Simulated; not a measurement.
**Cu3N under changes of volume**

One of the cells (13.794 Å³/atom); the others are scaled copies at fixed shape and fractional positions:

```xyz
4
Lattice="3.8070 0.0000 0.0000 0.0000 3.8070 0.0000 0.0000 0.0000 3.8070" Properties=species:S:1:pos:R:3 pbc="T T T"
Cu    0.0000    0.0000    1.9035
Cu    0.0000    1.9035    0.0000
Cu    1.9035    0.0000    0.0000
N     0.0000    0.0000    0.0000
```

| Quantity | Value |
| --- | --- |
| Program | unnamed code |
| Functional | LDA |
| Potentials or basis | built-in PAW |
| Cutoff | 420 eV (not typed: the program's choice for these potentials) |
| k mesh | 7 × 7 × 7 |
| Occupations | fermi-dirac, width 0.05 eV |
| Spin | no spin polarisation |

```tsv
volume (Å³/atom)	energy over the lowest point (meV/atom)	pressure (GPa)	gap on the mesh (eV)
12.966	0.00	-1.1	0.90
13.242	?	?	?
13.518	13.52	-6.5	0.96
13.794	26.78	-8.8	0.99
14.070	43.67	-10.8	1.02
14.346	63.87	-12.6	1.05
14.622	86.84	-14.1	1.08
```

Problem. What does the run at 13.242 Å³/atom give?

Solution. Energy over the lowest point 4.46 meV/atom; pressure -4.0 GPa; gap on the mesh 0.93 eV.

Worked out: A Birch-Murnaghan fit of order 3 (a polynomial in V^(-2/3)) to the other rows has its minimum at 12.87 Å³/atom, just outside them, with B0 = V·E''(V) = 150 GPa and B' = 4.8. It gives 4.41 meV/atom at 13.242 Å³/atom, against the run's 4.46, and -dE/dV = -4.0 GPa, against -4.0. A straight line through the other rows of the gap, of slope 1.5 eV per unit of ln V, gives 0.93 eV, against the run's 0.93.

Energies are extrapolated to zero smearing.

Caveats: odd divisions of the mesh miss points on the zone boundary, where band edges often lie, so the gap on the mesh can be too wide; the PAW data sets come from PBE, with cores solved anew for the run's functional, which leaves a small shift of forces and pressure.

A mesh can miss the band edges.

Run times: 7 timed runs behind this (LDA single point; inputs of 4 atoms) took 1.5 to 2.8 s of wall time each (median 1.9 s), on one thread of Intel Xeon at 2.3 GHz. Launch command: `dft run input.yaml --threads 1 --pin off --max-ram 3584MiB --backend cpu --events-out ev --progress --plain --runs-dir out`. The hosts were shared, and the program was a development build.
